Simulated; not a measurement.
MgF$_{2}$ (P4_2/mnm)

Method: DFT PBE, scalar-relativistic, plane waves, PAW.

Plane waves to 420 eV, a k mesh through Γ of 6×6×8 on the computed 6-atom cell and Gaussian smearing (0.02 eV); no spin polarisation.

The structure is relaxed at this level of theory with its symmetry kept.

Symmetry: P4_2/mnm, No. 136, tetragonal system. Conventional cell: a = 4.698 Å, b = 4.698 Å, c = 3.093 Å, α = 90.00°, β = 90.00°, γ = 90.00°. Around Mg (site symmetry mmm) lie 6 F at 2.02 Å. Around F (site symmetry m2m) lie 3 Mg at 2.02 Å.

| Quantity | Value |
| --- | --- |
| Volume per atom | 11.38 Å³ |
| Formation energy from the elements' standard states (uncorrected) | -3.522 eV/atom |
| Kohn–Sham band gap | 6.84 eV, direct at Γ |
| Löwdin character of the top 1 eV of the valence band | F 2p 99 % |
| Löwdin character of the lowest 1 eV of the conduction band | Mg 3s 75 %, F 2s 20 % |
| Electron masses at the edge by Cartesian direction of the standard setting (m_e; degenerate bands sorted by energy; no spin-orbit coupling) | x: 0.54; y: 0.54; z: 0.51 |
| Hole masses at the edge by Cartesian direction of the standard setting (m_e; degenerate bands sorted by energy; no spin-orbit coupling) | x: 2.6; y: 2.6; z: 3.6 |
| Bulk modulus | 91 GPa |
| Its pressure derivative | 4.5 |
| Bader charges (e) | Mg (2 in the cell) 1.78, F (4 in the cell) -0.89 |

Cost: 13 of the runs behind this (inputs of 2 to 6 atoms) took 2.8 to 31 s of wall time each (median 9.6 s), on one thread of Intel Xeon 6975P-C (Granite Rapids), where recorded. For example: PBE fixed-volume relaxation (7 runs), 9 to 11 s each; PBE cell relaxation, 19 s; PBE single point, 31 s. The times give a sense of scale, and aren't a controlled comparison. Some hosts were shared, so the times are rough. The program was a development build.
